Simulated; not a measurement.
Bulk crystal (KF) after relaxation:

```xyz
2
Lattice="0.0000 2.6587 2.6587 2.6587 0.0000 2.6587 2.6587 2.6587 0.0000" Properties=species:S:1:pos:R:3 pbc="T T T"
K     0.0000    0.0000    0.0000
F     2.6587    2.6587    2.6587
```

Miller indices refer to the conventional cell of Fm-3m (No. 225), a = 5.317 Å, b = 5.317 Å, c = 5.317 Å, α = 90.00°, β = 90.00°, γ = 90.00°. The bulk's gap is 6.91 eV.

Computed with DFT r2SCAN, scalar-relativistic, plane waves, PAW. Cutoff 500 eV, Gaussian smearing of 0.05 eV, no spin polarisation. A dipole correction acts along the normal.

This cut of an insulator is polar or leaves open shells, so the slab is metallic here; real surfaces compensate by reconstruction or adsorbates. The slab's middle planes relax by over 3 % too, so it holds no bulk-like region.

A relaxed slab with low-index faces, about a nanometre thick, has these properties:

```yaml
Surface_energy_mean_of_both_faces: 2.08 J/m²
Gap_of_the_slab_on_the_mesh: none (metal or semimetal)
Work_function: 2.85 eV (top), 9.82 eV (bottom)
Dipole_of_the_slab_along_+c_per_cell: 0.47 e·Å
```

Q: Which low-index plane was cut, and which atoms end it?

A: The (111) plane, with K in the top plane and F in the bottom one as cut, before relaxation. The planes from bottom to top: F, K, F, K, F, K, F, K.

Spin polarisation was left out, and a magnetic state may lie lower. In some of the runs charge leaks into the vacuum, so their work functions can be off.

Wall times, where recorded: r2SCAN cell relaxation (2 atoms), 2.5 s; r2SCAN single point (2 runs, 2 to 8 atoms), 1.5 to 66 s each; r2SCAN relaxation (8 atoms), 6 min. They ran on one thread of AMD EPYC 9R45 (Zen 5), where recorded. The times give a sense of scale, and aren't a controlled comparison. Some hosts were shared, so the times are rough. The program was a development build.
